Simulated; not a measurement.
BW2:

```
W B
1.0
    -2.78400    2.78400    2.37200
     2.78400   -2.78400    2.37200
     2.78400    2.78400   -2.37200
W B
4 2
Direct
  0.83080 0.66920 0.50000
  0.33080 0.83080 0.16160
  0.16920 0.33080 0.50000
  0.66920 0.16920 0.83840
  0.75000 0.75000 0.00000
  0.25000 0.25000 0.00000
```

- Program: an electronic-structure code
- Task: relaxation of cell and atoms
- Functional: PBEsol
- Dispersion: D3(BJ)
- Potentials or basis: built-in PAW
- Cutoff: 420 eV (not typed: the program's choice for these potentials)
- k mesh: 7 × 7 × 7
- Occupations: fermi-dirac, width 0.05 eV
- Spin: no spin polarisation

At the start: volume 12.26 Å³/atom.

Question: How do energy, volume and symmetry change on relaxing?

Answer: It ends after 5 steps and the volume is 11.87 Å³/atom (-3.1 %); space group I4/mcm (No. 140, to 0.05 Å).

The path:
```csv
step,energy change (eV),largest force (eV/Å),volume (Å³)
1,0.0000,0.1076,73.54
2,-0.0844,0.0080,71.39
3,-0.0850,0.0044,71.22
4,-0.0850,0.0017,71.22
5,-0.0835,0.0017,71.22
```

Final structure:
```xyz
6
Lattice="-2.7492 2.7492 2.3558 2.7492 -2.7492 2.3558 2.7492 2.7492 -2.3558" Properties=species:S:1:pos:R:3 pbc="T T T"
W     0.9324    1.8168    2.3558
W     1.8168   -0.9324    2.3558
W     1.8168    0.9324    0.0000
W     0.9324    3.6816    0.0000
B     0.0000    0.0000    3.5337
B     0.0000    0.0000    1.1779
```

Caveat: the plane-wave basis is chosen anew once the cell has moved, so the energies of steps on either side of that aren't comparable; pairwise dispersion overbinds metals, which lowers pressure and volume; the PAW data sets come from PBE, with cores solved anew for the run's functional, which leaves a small shift of forces and pressure.

Time and hardware: the PBEsol+D3(BJ) cell relaxation behind this (6 atoms in its input) took 25 s on 2 threads of Arm Neoverse V1, with a peak memory of 0.41 GiB. The command was `dft run input.yaml --threads 2 --pin off --max-ram 5632MiB --backend cpu --events-out ev --progress --plain --runs-dir out`. The host was shared, so the time is rough. The program was a development build.
